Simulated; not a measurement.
# In2CoS4 (Fd-3m): which magnetic order lies lowest, part 2 of 3

Aim: compare the state of In2CoS4 (Fd-3m) with parallel moments with one other state at the same geometry.

DFT PBE+U (U_eff = 3.3 eV on Co 3d), scalar-relativistic, plane waves, PAW. Earlier steps stand in the parts before.

## (3) Antiferromagnetic, in the cell as typed

input.yaml

```yaml
crystal:
  lattice:
    - [0.0, 5.3564511605, 5.3564511605]
    - [5.3564511605, 0.0, 5.3564511605]
    - [5.3564511605, 5.3564511605, 0.0]
  atoms:
    - { symbol: In, position: [0.125, 0.625, 0.625] }
    - { symbol: In, position: [0.625, 0.625, 0.625] }
    - { symbol: In, position: [0.625, 0.125, 0.625] }
    - { symbol: In, position: [0.625, 0.625, 0.125] }
    - { symbol: Co, position: [0.0, 0.0, 0.0], spin: 3.0 }
    - { symbol: Co, position: [0.25, 0.25, 0.25], spin: -3.0 }
    - { symbol: S, position: [0.87139801, 0.87139801, 0.87139801] }
    - { symbol: S, position: [0.86419403, 0.37860199, 0.37860199] }
    - { symbol: S, position: [0.37860199, 0.37860199, 0.86419403] }
    - { symbol: S, position: [0.37860199, 0.86419403, 0.37860199] }
    - { symbol: S, position: [0.87139801, 0.87139801, 0.38580597] }
    - { symbol: S, position: [0.87139801, 0.38580597, 0.87139801] }
    - { symbol: S, position: [0.37860199, 0.37860199, 0.37860199] }
    - { symbol: S, position: [0.38580597, 0.87139801, 0.87139801] }
basis:
  ecutwfc: 420
  ecutrho_ratio: 4
kpoints:
  mp_grid: { grid: [4, 4, 4] }
hamiltonian:
  xc: pbe
  hubbard: { sites: [{ species: Co, l: d, u_eff: 3.3 }] }
scf:
  occupations: { method: gaussian, width: 0.05 }
  lower_state_search: "off"
output:
  forces: true
  stress: true
  eigenvalues: true
  populations: true
  hubbard: { sites: [{ species: Co, l: d }] }
magnetization:
  spin_polarized: true
checkpoint:
  read: start.run
  write: ck
  compress: false
  write_wavefunctions: false
  write_every: 100000
```

start.run is the folder with the converged state of an earlier run on this cell.

Run with:

```console
$ dft run input.yaml --threads 8 --pin off --max-ram 22528MiB --backend cpu --events-out ev --progress --plain --runs-dir out
```

What it wrote:

```text
Warning: RAYON_NUM_THREADS=8 ignored (pool sized by the plan → 8); use --threads N
In: projections on atomic orbitals take those of the free atom [Kr] 4d10 5s2 5p1, of charge +0.00 (hamiltonian.pseudopotentials.projection_atoms); the dataset's partial waves leave at most 3.8e-6 of an orbital's norm unspanned inside its sphere
Co: projections on atomic orbitals take those of the free atom [Ne] 3s2 3p6 3d7 4s2, of charge +0.00 (hamiltonian.pseudopotentials.projection_atoms); the dataset's partial waves leave at most 1.4e-6 of an orbital's norm unspanned inside its sphere
S: projections on atomic orbitals take those of the free atom [Ne] 3s2 3p4, of charge +0.00 (hamiltonian.pseudopotentials.projection_atoms); the dataset's partial waves leave at most 1.6e-7 of an orbital's norm unspanned inside its sphere
Engine: dft, aarch64-unknown-linux-gnu
Pseudopotentials: kind: paw
Pseudopotential: In, paw, valence charge 13, recommended cutoff 420 eV (normal), In.paw
Pseudopotential: Co, paw, valence charge 17, recommended cutoff 420 eV (normal), Co.paw
Pseudopotential: S, paw, valence charge 6, recommended cutoff 420 eV (normal), S.paw
Functional definition: PBE
  parameter kappa = 0.804
  parameter beta = 0.06672455060314922
  exchange = pbe_x(kappa = kappa, mu = beta*pi^2/3)
  correlation = pbe_c(beta = beta)
Crystal: 14 atoms, lattice volume = 307.370 Å³
Basis set: ecut = 420 eV, 5985 PW (Γ), exchange–correlation on 108×108×108 points (8 copies of the dense FFT grid, shifted against one another)
Bands: 84, of which v1, the nominal top of the filled ones, is band 67 counted from 1 (66 counted from 0)
Symmetry: 24 space group operations
Space group: F-43m (ITA 216), of the structure as read, at distance tolerance 6.7e-5 Å
Magnetic group: BNS 227.130 (UNI 1632), of the structure as read, at distance tolerance 6.7e-5 Å
k-points: 8 of 64 (time reversal used)
Non-local potential: In, projectors of the file, l = 0: 2, l = 1: 2, l = 2: 2, l = 3: 2
Non-local potential: Co, projectors of the file, l = 0: 3, l = 1: 2, l = 2: 3, l = 3: 1
Non-local potential: S, projectors of the file, l = 0: 2, l = 1: 2, l = 2: 2
PAW form: soft (Blöchl's): semilocal exchange-correlation on the pseudo side does not see the compensation charge
PAW one-centre angular grid: In, 590 points (default); XC on 64 Gauss nodes
PAW one-centre angular grid: Co, 590 points (default); XC on 64 Gauss nodes
PAW one-centre angular grid: S, 110 points (default); XC on 64 Gauss nodes
Initial density: read from a saved state, or passed on in memory by an earlier SCF of this step, an earlier step, the calling program or the single point that the run made first
Stability of the state it starts from, as read at its close in the collinear treatment: not read negative (Ritz values of 1 − χ₀K, real part plus size of imaginary part, from 0.89 to 0.92, by its mixing steps under the symmetry group of the SCF that read it); its run was given moments
Starting moments: Σ|m| = 6 μB on 2 of 14 sites; this step starts from the density that it was given
Initial wavefunctions: pseudopotential atomic-orbital guess
Functional: x = pbe(κ = 0.804, μ = 0.2195149727645171), c = pbe(β = 0.06672455060314922)
iter 1 solved again at ethr=1.07e-7 eV; its pass at ethr=3.10e-3 eV (dr2=1.43e-4 eV) is discarded
SCF iter   1: F=—  HF=-39864.071150 eV  |F-HF|=—  |Δ(HF+E_count)|=         —  Δρ=4.95e-5 (↑4.86e-5 ↓4.95e-5)  dr2=3.69e-5  dr2_m=1.93e-6  M=0.000 μB ∫|m|=5.959 μB  β_m=0.30  ethr=1.07e-7  ⟨swp⟩=3.8  Hψ=9229  notcnv=0
preconditioner: auto → Resta (q_TF=auto, 2.376 Å⁻¹)  ε∞=4.6  [insulator: Δε(μ)=1.362 eV  Ē_g=12.075 eV  σ=0.050 eV  W_gap=1.00  n_scr=64 (ndim 8)  ℏωp=23.0 eV  f_vac=0.029  D(μ)=0.00/eV (n_scr^D=0)  ε∞_Penn≈4.6]
spin=Collinear: Resta preconditioning applied to the charge; magnetization (m = ρ↑ − ρ↓) channel mixes plain (no charge-response kernel on spin).
SCF iter   2: F=—  HF=-39864.071074 eV  |F-HF|=—  |Δ(HF+E_count)|=   7.58e-5  Δρ=3.50e-5 (↑3.50e-5 ↓3.48e-5)  dr2=1.45e-5  dr2_m=1.40e-6  M=0.000 μB ∫|m|=5.959 μB  β_m=0.56  ethr=2.75e-8  ⟨swp⟩=1.0  Hψ=1344  notcnv=0
SCF iter   3: F=—  HF=-39864.071073 eV  |F-HF|=—  |Δ(HF+E_count)|=   7.86e-7  Δρ=1.40e-5 (↑1.22e-5 ↓1.40e-5)  dr2=1.19e-6  dr2_m=1.42e-7  M=0.000 μB ∫|m|=5.959 μB  β_m=0.59  ethr=1.08e-8  ⟨swp⟩=2.0  Hψ=1952  notcnv=0
SCF iter   4: F=—  HF=-39864.071074 eV  |F-HF|=—  |Δ(HF+E_count)|=   4.20e-7  Δρ=1.48e-5 (↑1.48e-5 ↓8.95e-6)  dr2=1.21e-6  dr2_m=1.08e-7  M=0.000 μB ∫|m|=5.959 μB  β_m=0.54  ethr=8.86e-10  ⟨swp⟩=2.0  Hψ=2402  notcnv=0
SCF iter   5: F=—  HF=-39864.071074 eV  |F-HF|=—  |Δ(HF+E_count)|=   1.15e-8  Δρ=3.52e-6 (↑3.52e-6 ↓2.26e-6)  dr2=1.00e-7  dr2_m=5.53e-9  M=0.000 μB ∫|m|=5.959 μB  β_m=0.71  ethr=8.86e-10  ⟨swp⟩=2.0  Hψ=1579  notcnv=0
SCF iter   6: F=-39864.071074 eV  HF=-39864.071074 eV  |F-HF|=6.66e-9  |Δ(HF+E_count)|=   4.68e-8  Δρ=1.13e-6 (↑1.13e-6 ↓8.72e-7)  dr2=1.22e-8  dr2_m=1.51e-10  M=0.000 μB ∫|m|=5.959 μB  ethr=7.46e-11  ⟨swp⟩=6.1  Hψ=4333  notcnv=0
SCF 1 converged in 6 iterations: F = -39864.071074 eV  dr2 = 1.22e-8
SCF converged after 6 iterations
Magnetization: 0.0000 μB (67.0000 up, 67.0000 down)
Absolute magnetization: 5.9600 μB (∫|ρ↑−ρ↓|, with the PAW one-centre terms)
Spin contamination: 3.0187 ħ² per cell (⟨S²⟩ above its minimum at these occupations)
Per-site moments (μB) at R_I (Å): [(-1.1254080887268351e-7, 1.0890832637311971), (-1.1254080880680696e-7, 1.0890832637311971), (-1.125408086427462e-7, 1.0890832637311971), (-1.1254080918119556e-7, 1.0890832637311971), (2.4908788041474335, 0.98432703707684), (-2.490871732788652, 0.9843270370768397), (0.04330986507449878, 0.98432703707684), (-0.0433111347888065, 0.9843270370768402), (-0.043311134788806625, 0.9843270370768402), (-0.04331113478880646, 0.9843270370768402), (0.04330986507449882, 0.98432703707684), (0.04330986507449902, 0.98432703707684), (-0.04331113478880621, 0.9843270370768397), (0.04330986507449882, 0.98432703707684)]
Free energy (F): -39864.071074 eV
Harris-Foulkes:  -39864.071074 eV  (|F-HF|=6.66e-9)
Internal energy: -39864.071074 eV  (E = F + TS)
E sigma→0 (E₀):  -39864.071074 eV
Fermi energy:    7.305339 eV
--- Per-component energies (eV) ---
  E_band       = -1097.486419
  E_kinetic    = 2713.943299
  E_local      = -14737.717466  (includes V_loc(G=0)·N_el)
  E_nonlocal   = 2628.769445
  E_hartree    = 6032.872957
  E_xc         = -1943.173340
  E_vxc        = -1490.611243  (∫ρ·V_xc dr)
  E_hubbard    = 1.424273  (on-site DFT+U / exact-exchange correction)
  E_vhub       = -21.473359  (the Hubbard potential's part of the band-sum identity)
  E_paw        = -24471.306359  (= ΣΔE_a)
  E_vpaw       = -2256.142131  (= ΣTr[D̂ρ^β])
  E_aug_tail   = 0.000282  (compensation charges beyond the density's cutoff)
  E_ewald      = -10088.884165
  E_smearing   = -0.000000  (= −TS)
  E_closure    = 0.000000  (closes the sum)
  Σ components = -39864.071074   (vs F -39864.071074, Δ=0.00e0)
--- Forces (eV/Å), atoms counted from 1 ---
  atom   1  In     0.00000612    -0.00000612    -0.00000612
  atom   2  In     0.00000612     0.00000612     0.00000612
  atom   3  In    -0.00000612     0.00000612    -0.00000612
  atom   4  In    -0.00000612    -0.00000612     0.00000612
  atom   5  Co    -0.00000000     0.00000000    -0.00000000
  atom   6  Co     0.00000000    -0.00000000     0.00000000
  atom   7  S      0.00256249     0.00256249     0.00256249
  atom   8  S     -0.00256890     0.00256890     0.00256890
  atom   9  S      0.00256890     0.00256890    -0.00256890
  atom  10  S      0.00256890    -0.00256890     0.00256890
  atom  11  S     -0.00256249    -0.00256249     0.00256249
  atom  12  S     -0.00256249     0.00256249    -0.00256249
  atom  13  S     -0.00256890    -0.00256890    -0.00256890
  atom  14  S      0.00256249    -0.00256249    -0.00256249
  max |Σ_I F_I| component: 9.11e-18 eV/Å
--- Stress (GPa, compression-positive) ---
       -0.007061       0.000000      -0.000000
       -0.000000      -0.007061       0.000000
       -0.000000       0.000000      -0.007061
  P = ⅓ Tr σ = -0.0071 GPa (-0.071 kbar)
--- Band table (eV; the first three rows and the last of 16) ---
  k-point 0 ↑: bands = ["-90.1385", "-87.1301", "-53.4011", "-53.4011", "-53.4011", "-50.4537", "-50.4537", "-50.4537", "-7.5124", "-7.5124", "-7.5124", "-7.1186", "-7.0974", "-7.0974", "-7.0251", "-7.0251", "-7.0251", "-6.9744", "-6.9744", "-6.9744", "-6.9454", "-6.9454", "-6.9295", "-6.9295", "-6.9295", "-6.8723", "-6.8723", "-6.8723", "-6.3162", "-5.1818", "-5.0356", "-5.0356", "-5.0356", "-4.1149", "-4.1149", "-4.1149", "0.9361", "1.1505", "1.1505", "1.1505", "1.5834", "1.5834", "1.5834", "1.7017", "2.1729", "2.1729", "3.0528", "3.0528", "4.2389", "4.2389", "4.2389", "4.2782", "4.2782", "4.8296", "4.8296", "4.8296", "5.4903", "5.4903", "5.4903", "6.2612", "6.2612", "6.2612", "6.4359", "6.4359", "6.4359", "6.6105", "6.6105", "7.9987", "7.9987", "7.9987", "8.2637", "9.1479", "9.1479", "9.1479", "9.8170", "11.0107", "11.0107", "11.0107", "11.3301", "12.5551", "12.5551", "12.5551", "12.8123", "12.8123"]
[... 3 lines left out ...]
Occupation matrices written to <dir>
--- Löwdin populations: 14 sites ---
  site symbol       q [e]    m [muB]
     0     In     12.5247    -0.0000
     1     In     12.5247    -0.0000
     2     In     12.5247    -0.0000
     3     In     12.5247    -0.0000
     4     Co     15.9830     2.5716
     5     Co     15.9831    -2.5716
     6      S      6.4238     0.0839
     7      S      6.4238    -0.0839
     8      S      6.4238    -0.0839
     9      S      6.4238    -0.0839
    10      S      6.4238     0.0839
    11      S      6.4238     0.0839
    12      S      6.4238    -0.0839
    13      S      6.4238     0.0839
  spilling = 0.004067 (of n_electrons = 134.000000)
--- Occupation matrices: 2 shells (run DFT+U table (all-electron-ortho-atomic); ε = 9.99e-4) ---
  Co4 d_3D: site group Td (-43m)
  Co4 d_3D up     Tr n = 4.9651  λ = 0.992 0.992 0.992 0.994 0.994  [3× xz 0.33 (T2 1.00) T2(1.00) | 2× z2 0.50 (E 1.00) E(1.00)]
  Co4 d_3D dn     Tr n = 2.4052  λ = 0.144 0.144 0.144 0.986 0.986  [3× xz 0.33 (T2 1.00) T2(1.00) | 2× z2 0.50 (E 1.00) E(1.00)]
  Co5 d_3D: site group Td (-43m)
  Co5 d_3D up     Tr n = 2.4052  λ = 0.144 0.144 0.144 0.986 0.986  [3× xz 0.33 (T2 1.00) T2(1.00) | 2× z2 0.50 (E 1.00) E(1.00)]
  Co5 d_3D dn     Tr n = 4.9651  λ = 0.992 0.992 0.992 0.994 0.994  [3× xz 0.33 (T2 1.00) T2(1.00) | 2× z2 0.50 (E 1.00) E(1.00)]
  Tr n, λ and their labels are of the run-group-symmetrised matrices; stabiliser: 48 of 96 elements of G0×{1,Θ} (closed), max defect 6.1e-6 at τ = 2.1e-4
```

Run time: 7 s. Hardware: 8 threads of Arm Neoverse V2, shared host; peak memory 1.4 GiB.

Result: volume 21.955 Å³/atom, pressure -0.01 GPa, gap on the mesh 1.36 eV, moments in the atoms' spheres Co 2.49, -2.49 μB.

In this order, neighbours among magnetic atoms: 0 of 4 parallel, 12 of 12 parallel (shell by shell, nearest first).

## (4) The orders side by side

```csv
order,above the lowest (meV/atom),largest moment (μB),pressure (GPa),gap on the mesh (eV),order kept
ferromagnetic,0.4,2.49,0.0,1.09,yes
"antiferromagnetic, in the cell as typed",0.0,2.49,0.0,1.36,yes
```

The first row is the run of the earlier session that started with parallel moments (-2847.4332 eV/atom).

The work goes on in this order: antiferromagnetic, in the cell as typed, the lowest.

[end of part 2 of 3]
